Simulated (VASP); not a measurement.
# SbPt (P6_3/mmc) in VASP: notebook

One crystal, SbPt, is run at these levels: r2SCAN; tasks: single point.

Program: VASP 6.6.1. These are calculated values, not measurements. Logs are shortened: lines on timing, memory, paths and dates and some standing lists are left out, and cuts for length are marked.

## Step 1: The crystal as given

The structure is hexagonal, space group P6_3/mmc (No. 194). The conventional cell has a = 4.120 Å, b = 4.120 Å, c = 5.470 Å, α = 90.00°, β = 90.00°, γ = 120.00°. Pt (site symmetry -3m) is surrounded by 2 Pt at 2.73 Å and 6 Sb at 2.74 Å. Sb (site symmetry -6m2) is surrounded by 6 Pt at 2.74 Å.

## Step 2: Single point, r2SCAN

File INCAR:

```
SYSTEM = SbPt
PREC     = Accurate       ! precision mode
ENCUT    = 400            ! plane-wave cutoff, eV
EDIFF    = 1E-6           ! SCF threshold, eV
ISMEAR   = -1             ! smearing method
SIGMA    = 0.15           ! smearing width, eV
LREAL    = .FALSE.        ! projectors in reciprocal space
LASPH    = .TRUE.         ! aspherical terms in the spheres
NELM     = 100            ! most SCF steps
ALGO     = Normal         ! electronic algorithm
ISIF     = 2              ! what is computed and relaxed
LWAVE    = .FALSE.        ! write WAVECAR
LCHARG   = .FALSE.        ! write CHGCAR
METAGGA  = R2SCAN         ! meta-GGA
LMIXTAU  = .TRUE.       
NBANDS   = 23             ! bands
ADDGRID  = .FALSE.
```

File KPOINTS:

```
regular mesh
0
G
  6 6 4
  0 0 0
```

File POSCAR:

```
SbPt
1.0
    4.1200000000      0.0000000000      0.0000000000
   -2.0600000000      3.5680246636      0.0000000000
    0.0000000000      0.0000000000      5.4700000000
Pt Sb
2 2
Direct
    0.0130060000     -0.0119710000      0.5014810000
    0.0149840000     -0.0017310000     -0.0069950000
    0.6851590000      0.3542650000      0.7302460000
    0.2843430000      0.6487270000      0.2464250000
```

Potentials or basis: VASP PAW PBE potentials, release 64 (Pt, Sb).

The run is started by

```bash
> cat potpaw_PBE.64/Pt/POTCAR potpaw_PBE.64/Sb/POTCAR > POTCAR
> mpirun -np 1 vasp_std > vasp.out
```

OUTCAR:

```text
SYSTEM = SbPt
   PREC = Accurate
   ENCUT = 400
   EDIFF = 1E-6
   ISMEAR = -1
   LREAL = .FALSE.
   LASPH = .TRUE.
   NELM = 100
   ISIF = 2
   METAGGA = R2SCAN

 Found     76 irreducible k-points:

 Following reciprocal coordinates:
            Coordinates               Weight
  0.000000  0.000000  0.000000      1.000000
  0.166667  0.000000  0.000000      2.000000
  0.000000  0.166667  0.000000      2.000000
 -0.166667  0.166667  0.000000      2.000000
  0.333333  0.000000  0.000000      2.000000
  0.000000  0.333333  0.000000      2.000000
   k-points           NKPTS =     76   k-points in BZ     NKDIM =     76   number of bands    NBANDS=     23
   number of dos      NEDOS =    301   number of ions     NIONS =      4
   total plane-waves  NPLWV =  28224
   dimension x,y,z NGX =    28 NGY =   28 NGZ =   36
   dimension x,y,z NGXF=    56 NGYF=   56 NGZF=   72
   ions per type =               2   2
   NGX,Y,Z   is equivalent  to a cutoff of  11.30, 11.30, 10.94 a.u.
   NGXF,Y,Z  is equivalent  to a cutoff of  22.60, 22.60, 21.88 a.u.
 SYSTEM =  SbPt
   PREC   = accura    normal or accurate (medium, high low for compatibility)
   ISTART =      0    job   : 0-new  1-cont  2-samecut
   ICHARG =      2    charge: 1-file 2-atom 10-const
   ISPIN  =      1    spin polarized calculation?
   LNONCOLLINEAR =      F non collinear calculations
   LSORBIT =      F    spin-orbit coupling
   LASPH  =      T    aspherical Exc in radial PAW
   ENCUT  =  400.0 eV  29.40 Ry    5.42 a.u.   6.72  6.72  8.92*2*pi/ulx,y,z
   NELM   =    100;   NELMIN=  2; NELMDL= -5     # of ELM steps
   EDIFF  = 0.1E-05   stopping-criterion for ELM
   LREAL  =      F    real-space projection
   EDIFFG = 0.1E-04   stopping-criterion for IOM
   NSW    =      0    number of steps for IOM
   IBRION =     -1    ionic relax: 0-MD 1-quasi-New 2-CG
   NFREE  =      0    steps in history (QN), initial steepest desc. (CG)
   ISIF   =      2    stress and relaxation
   ISYM   =      2    0-nonsym 1-usesym 2-fastsym
   POTIM  = 0.5000    time-step for ionic-motion
   TEBEG  =    0.0;   TEEND  =   0.0 temperature during run
   PSTRESS=    0.0 pullay stress
   NELECT =      30.0000    total number of electrons
   NUPDOWN=      -1.0000    fix difference up-down
   EMIN   =  10.00;   EMAX   =-10.00  energy-range for DOS
   EFERMI =   0.00;   METHOD = LEGACY
   ISMEAR =    -1;   SIGMA  =   0.15  broadening in eV -4-tet -1-fermi 0-gaus
   EFERMI_NEDOS =   21; number of points for ismear=-14 and -15
   IALGO  =     38    algorithm
   IMIX   =      4    mixing-type and parameters
     AMIX     =   0.40;   BMIX     =  1.00
     AMIX_MAG =   1.60;   BMIX_MAG =  1.00
  volume/ion in A,a.u.               =      20.10       135.66
  Fermi-wavevector in a.u.,A,eV,Ry     =   1.178540  2.227118 18.897912  1.388957
  Thomas-Fermi vector in A             =   2.314867
   LORBIT       =      0    0 simple, 1 ext, 2 COOP (PROOUT), +10 PAW based schemes
   METAGGA = R2SCAN    functional components
   LHFCALC =     F    Hartree Fock is set to
   AEXX    =    0.0000 exact exchange contribution
   IVDW    =     0    specifies the selected vdW correction
   LEPSILON=     F    determine dielectric tensor
   LRPA    =     F    only Hartree local field effects (RPA)
 non-spin polarized calculation
  energy-cutoff  :      400.00
  volume of cell :       80.41
 maximum number of plane-waves:      1482
   NGX = 13   NGY = 13   NGZ = 17

 number of electron      30.0000002 magnetization

 Free energy of the ion-electron system (eV)
  ---------------------------------------------------
  ext. energy  EPLUGINS =         0.00000000
  ---------------------------------------------------
  free energy    TOTEN  =      -155.88137870 eV

  energy without entropy =     -155.76424314  energy(sigma->0) =     -155.82281092

 E-fermi :  10.2882     XC(G=0): -12.2661

 val. band max:       10.2734734539   @ k =  -0.3333   0.3333   0.2500
 cond. band min:      10.3092617684   @ k =   0.3333   0.0000   0.2500
 fundamental gap:      0.0357883144
 Fermi energy:        10.2881935572

 k-point     1 :       0.0000    0.0000    0.0000
  band No.  band energies     occupation
      1      -3.4113      2.00000
      2       0.8232      2.00000
      3       2.6776      2.00000
      4       3.6089      2.00000
      5       3.9526      2.00000
      6       4.0051      2.00000
      7       5.2886      2.00000
      8       5.4069      2.00000
      9       6.2937      2.00000
     10       6.3584      2.00000
     11       7.7238      2.00000
     12       7.9118      2.00000
     13       9.7106      1.95835
     14      10.6622      0.15261
     15      10.9658      0.02160
     16      12.4899      0.00000
     17      12.9625      0.00000
     18      13.7648      0.00000
     19      14.3122      0.00000
     20      14.5108      0.00000
     21      15.6719      0.00000
     22      16.4776      0.00000
     23      18.2625      0.00000

 k-point     2 :       0.1667    0.0000    0.0000
  band No.  band energies     occupation
      1      -3.0749      2.00000
      2       0.5268      2.00000
      3       3.0393      2.00000
      4       3.6104      2.00000
      5       3.9021      2.00000
      6       4.4771      2.00000
      7       5.0494      2.00000
      8       5.4461      2.00000
      9       6.0890      2.00000
     10       6.4682      2.00000
     11       7.7242      2.00000
     12       7.8568      2.00000
     13       8.7987      1.99990
     14       9.2613      1.99787
     15      10.7419      0.09265
     16      11.5843      0.00035
     17      12.8921      0.00000
     18      13.9369      0.00000
     19      14.8705      0.00000
     20      15.4472      0.00000
     21      16.6675      0.00000
     22      17.1887      0.00000
     23      17.3311      0.00000

 k-point     3 :       0.0000    0.1667    0.0000
  band No.  band energies     occupation
      1      -3.0443      2.00000
      2       0.4485      2.00000
      3       3.1041      2.00000
      4       3.7956      2.00000
      5       3.9249      2.00000
      6       4.4900      2.00000
      7       5.0252      2.00000
      8       5.3539      2.00000
      9       6.0265      2.00000
     10       6.4485      2.00000
     11       7.6682      2.00000
     12       7.8979      2.00000
     13       8.1148      2.00000
     14       9.8978      1.86210
     15      10.6646      0.15043
     16      12.0432      0.00002
     17      13.1143      0.00000
     18      13.3153      0.00000
     19      14.7619      0.00000
     20      15.7983      0.00000
     21      15.9786      0.00000
     22      17.1487      0.00000
     23      17.4871      0.00000

 k-point     4 :      -0.1667    0.1667    0.0000
  band No.  band energies     occupation
      1      -3.0476      2.00000
      2       0.4501      2.00000
      3       3.0945      2.00000
      4       3.8193      2.00000
      5       3.9100      2.00000
      6       4.4534      2.00000
      7       5.0742      2.00000
      8       5.3127      2.00000
      9       6.0034      2.00000
     10       6.4780      2.00000
     11       7.6793      2.00000
     12       7.8930      2.00000
     13       8.1859      2.00000
     14       9.8290      1.91051
     15      10.6752      0.14088
     16      11.9474      0.00003
     17      13.1462      0.00000
     18      13.5955      0.00000
     19      14.5241      0.00000
     20      15.8089      0.00000
     21      16.0253      0.00000
     22      17.2456      0.00000
     23      17.5231      0.00000

 k-point     5 :       0.3333    0.0000    0.0000
  band No.  band energies     occupation
      1      -2.1748      2.00000
      2       0.0050      2.00000
      3       3.3153      2.00000
      4       3.6677      2.00000
      5       3.8562      2.00000
      6       4.3156      2.00000
      7       5.6082      2.00000
      8       5.7605      2.00000
      9       6.0493      2.00000
     10       6.7253      2.00000
     11       7.1106      2.00000
     12       7.7308      2.00000
     13       7.7752      2.00000
     14       8.0885      2.00000
     15       9.5179      1.98830
     16      10.3525      0.78900
     17      12.2536      0.00000
     18      14.1150      0.00000
     19      14.8932      0.00000
     20      15.8639      0.00000
     21      15.9439      0.00000
     22      16.2539      0.00000
     23      18.3950      0.00000

 k-point     6 :       0.0000    0.3333    0.0000
  band No.  band energies     occupation
      1      -2.0216      2.00000
      2      -0.1340      2.00000
      3       2.8966      2.00000
      4       4.0485      2.00000
      5       4.2730      2.00000
      6       4.5315      2.00000
      7       5.5016      2.00000
      8       5.5914      2.00000
      9       5.8919      2.00000
     10       6.5725      2.00000
     11       6.7393      2.00000
     12       7.5927      2.00000
     13       7.8998      2.00000
     14       8.3915      1.99999
     15       9.2523      1.99800
     16      10.6110      0.20833
     17      12.6118      0.00000
     18      13.6108      0.00000
     19      14.9370      0.00000
     20      15.3495      0.00000
     21      16.0137      0.00000
     22      16.2272      0.00000
     23      18.3461      0.00000

 [... further k-points ...]

------------------------ aborting loop because EDIFF is reached ----------------------------------------

  FORCE on cell =-STRESS in cart. coord.  units (eV):
  Direction    XX          YY          ZZ          XY          YZ          ZX
  --------------------------------------------------------------------------------------
  -------------------------------------------------------------------------------------
  Total        3.0767112      5.1121879      4.7195793     -1.3615692     -0.3300882     -0.1601796
  in kB       61.3034508    101.8603125     94.0375872    -27.1292577     -6.5770052     -3.1915772
  external PRESSURE =      85.7337835 kB  Pullay stress =       0.0000000 kB

 VOLUME and BASIS-vectors are now :
 -----------------------------------------------------------------------------
  energy-cutoff  :      400.00
  volume of cell :       80.41
      direct lattice vectors                 reciprocal lattice vectors
     4.120000000  0.000000000  0.000000000     0.242718447  0.140133560  0.000000000
    -2.060000000  3.568024664  0.000000000     0.000000000  0.280267121  0.000000000
     0.000000000  0.000000000  5.470000000     0.000000000  0.000000000  0.182815356

 POSITION                                       TOTAL-FORCE (eV/Angst)
 -----------------------------------------------------------------------------------
     -1.98176      3.52531      2.74310        -0.950545      0.749926     -0.666006
     -1.99470      3.56185      5.43174        -0.814656      0.313758      0.257458
      2.09307      1.26403      3.99445         0.012079     -1.075938      0.742355
     -0.16488      2.31467      1.34794         1.753123      0.012254     -0.333807
 -----------------------------------------------------------------------------------
    total drift:                               -0.000287      0.000132      0.000323

  FREE ENERGIE OF THE ION-ELECTRON SYSTEM (eV)
  ---------------------------------------------------
  free  energy   TOTEN  =      -155.8813786974 eV

  energy  without entropy=     -155.7642431445  energy(sigma->0) =     -155.82281092
```

It took 5.3 min on 1 thread of Intel Xeon Platinum 8488C (Sapphire Rapids), shared host; peak memory 0.23 GiB.

These settings aren't checked as converged: the numbers below hold their error.

What came out:

* Free energy: -155.8814 eV
* Pressure: 8.6 GPa
* Largest force: 1.785 eV/Å
* Band gap on the k mesh: none (metal or under the smearing width)

Caveat: the PAW data sets were made with another functional, which shifts forces and pressure a little.

## Step 3: Single point, r2SCAN

INCAR: that of step 2 with these lines changed.

```diff
@@ -2,3 +2,3 @@
 PREC     = Accurate       ! precision mode
-ENCUT    = 400            ! plane-wave cutoff, eV
+ENCUT    = 460            ! plane-wave cutoff, eV
 EDIFF    = 1E-6           ! SCF threshold, eV
```

KPOINTS is that of step 2.

File POSCAR:

```
SbPt
1.0
    4.1200000000      0.0000000000      0.0000000000
   -2.0600000000      3.5680246636      0.0000000000
    0.0000000000      0.0000000000      5.4700000000
Pt Sb
2 2
Direct
    0.0000000000      0.0000000000      0.5000000000
    0.0000000000      0.0000000000      0.0000000000
    0.6666666667      0.3333333333      0.7500000000
    0.3333333333      0.6666666667      0.2500000000
```

Potentials or basis: VASP PAW PBE potentials, release 64 (Pt, Sb).

The run is started by

```bash
> cat potpaw_PBE.64/Pt/POTCAR potpaw_PBE.64/Sb/POTCAR > POTCAR
> mpirun -np 1 vasp_std > vasp.out
```

It took 1.9 min on 1 thread of Intel Xeon Platinum 8488C (Sapphire Rapids), shared host; peak memory 0.2 GiB.

The run converged, but some of its settings lie outside the range that counts as converged, so its numbers aren't taken as properties of the crystal.

What came out:

| Item | Value |
| --- | --- |
| Free energy | -156.1952 eV |
| Pressure | 6.0 GPa |
| Band gap on the k mesh | none (metal or under the smearing width) |

Caveat: the PAW data sets were made with another functional, which shifts forces and pressure a little.

## Step 4: Single point, r2SCAN

INCAR is that of step 3.

KPOINTS is that of step 3.

File POSCAR:

```
SbPt
1.0
    4.1200000000      0.0000000000      0.0000000000
   -2.0600000000      3.5680246636      0.0000000000
    0.0000000000      0.0000000000      5.4700000000
Pt Sb
2 2
Direct
    0.0130060000     -0.0119710000      0.5014810000
    0.0149840000     -0.0017310000     -0.0069950000
    0.6851590000      0.3542650000      0.7302460000
    0.2843430000      0.6487270000      0.2464250000
```

The run is started by

```bash
> cat potpaw_PBE.64/Pt/POTCAR potpaw_PBE.64/Sb/POTCAR > POTCAR
> mpirun -np 1 vasp_std > vasp.out
```

It took 7.2 min on 1 thread of Intel Xeon Platinum 8488C (Sapphire Rapids), shared host; peak memory 0.26 GiB.

The run converged, but some of its settings lie outside the range that counts as converged, so its numbers aren't taken as properties of the crystal.

What came out:

```
Free energy            : -155.8826 eV
Pressure               : 8.6 GPa
Largest force          : 1.784 eV/Å
Band gap on the k mesh : none (metal or under the smearing width)
```

Caveat: the PAW data sets were made with another functional, which shifts forces and pressure a little.

## Step 5: For comparison

An earlier run on the cell as given: functional PBE; potentials or basis VASP PAW PBE potentials, release 64 (Pt, Sb); cutoff 520 eV; k mesh 8 × 8 × 5; occupations fermi-dirac, width 0.05 eV; no spin polarisation.

- Pressure: 9.2 GPa
- Band gap on the k mesh: none (metal or under the smearing width)
